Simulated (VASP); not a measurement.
A run of VASP 6.6.1 is set up as follows.

The input INCAR:

```
SYSTEM = VO2
PREC = Accurate
ENCUT = 520
EDIFF = 1E-7
ISMEAR = 0
SIGMA = 0.1
LREAL = .False.
LASPH = .True.
NELM = 150
ALGO = Normal
ISIF = 2
LWAVE = .False.
LCHARG = .True.
ISPIN = 2
MAGMOM = 0.9 0 0
LORBIT = 11
LMAXMIX = 4
GGA = PE
LELF = .True.
LVHAR = .True.
NBANDS = 24
```

Contents of KPOINTS:

```
regular mesh
0
Gamma
  2 2 1
  0 0 0
```

The input POSCAR:

```
VO2
1.0
    2.5120750000     -1.5335970000      0.0000000000
    2.5120750000      1.5335970000      0.0000000000
   -1.5529080000      0.0000000000      4.8032290000
V O
1 2
Direct
    0.0000000000      0.0000000000      0.0000000000
    0.7383290000      0.7383290000      0.2010800000
    0.2616710000      0.2616710000      0.7989200000
```

Potentials or basis: VASP PAW PBE potentials, release 64 (V_sv, O).

Launch:

```console
$ cat potpaw_PBE.64/V_sv/POTCAR potpaw_PBE.64/O/POTCAR > POTCAR
$ mpirun -np 1 vasp_std > vasp.out
```

Problem. Predict the site moments.

Solution. V +1.04; O -0.05 μB.

Problem. Predict the largest force.

Solution. 0.682 eV/Å.

Problem. Estimate the net moment.

Solution. 1.00 μB per cell.

Problem. Predict the pressure.

Solution. -6.1 GPa.

Stress tensor (GPa, compression positive):
```
-4.68  0.00 -0.65
 0.00 -9.83  0.00
-0.65  0.00 -3.87
```

Caveat: the k mesh is coarse (spacing up to 1.31 Å⁻¹), so the values aren't converged.

Run time: the PBE single point behind this (3 atoms in its input) needed 22 s of wall time on one MPI rank of Intel Xeon Platinum 8488C (Sapphire Rapids). The host was shared with other jobs, which can slow a run.
